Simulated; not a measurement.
# Ta2C: band structure with PBEsol

The system is Ta2C.

```
Ta C
1.0
     3.10590    0.00000    0.00000
    -1.55295    2.68979    0.00000
     0.00000    0.00000    4.94640
Ta C
2 1
Direct
  0.66667 0.33333 0.74799
  0.33333 0.66667 0.25201
  0.00000 0.00000 0.00000
```

- Program: an electronic-structure code
- Task: band structure
- Functional: PBEsol
- Potentials or basis: all-electron PAW datasets made for the crystal
- Cutoff: 460 eV (chosen from the basis error)
- k mesh: 10 × 10 × 6
- Occupations: fermi-dirac, width 0.05 eV
- Spin: no spin polarisation

The pressure is -3.2 GPa and the band gap along the path is none (metal or under the smearing width).

Stress tensor (GPa, compression positive):
```
-2.89  0.00  0.00
 0.00 -2.89  0.00
 0.00  0.00 -3.74
```

Levels at the corners of the path, in eV from the Fermi level:
```tsv
point	band 25	band 26	band 27	band 28	band 29	band 30	band 31	band 32	band 33	band 34
Γ	-3.61	-3.61	-3.03	-0.05	0.48	0.48	1.10	1.10	2.36	2.36
M	-4.35	-4.01	-3.73	-1.81	-0.29	3.28	3.42	4.60	5.01	5.15
K	-5.35	-3.87	-2.54	-1.79	-1.79	2.53	2.53	3.63	4.12	4.12
Γ	-3.61	-3.61	-3.03	-0.05	0.48	0.48	1.10	1.10	2.36	2.36
A	-3.85	-3.85	-1.81	-1.60	-0.30	-0.30	2.90	2.90	3.44	3.44
L	-4.62	-3.59	-2.55	-1.18	-1.01	1.54	1.54	4.26	4.80	4.90
H	-5.75	-4.14	-1.54	-1.15	-1.15	1.23	2.35	2.35	5.09	5.09
A	-3.85	-3.85	-1.81	-1.60	-0.30	-0.30	2.90	2.90	3.44	3.44
```

It took 26 s on 2 threads of Arm Neoverse V2, on a shared host, peak memory 0.82 GiB.

Caveat: spin-orbit coupling is left out, which moves the levels of the heavy elements.
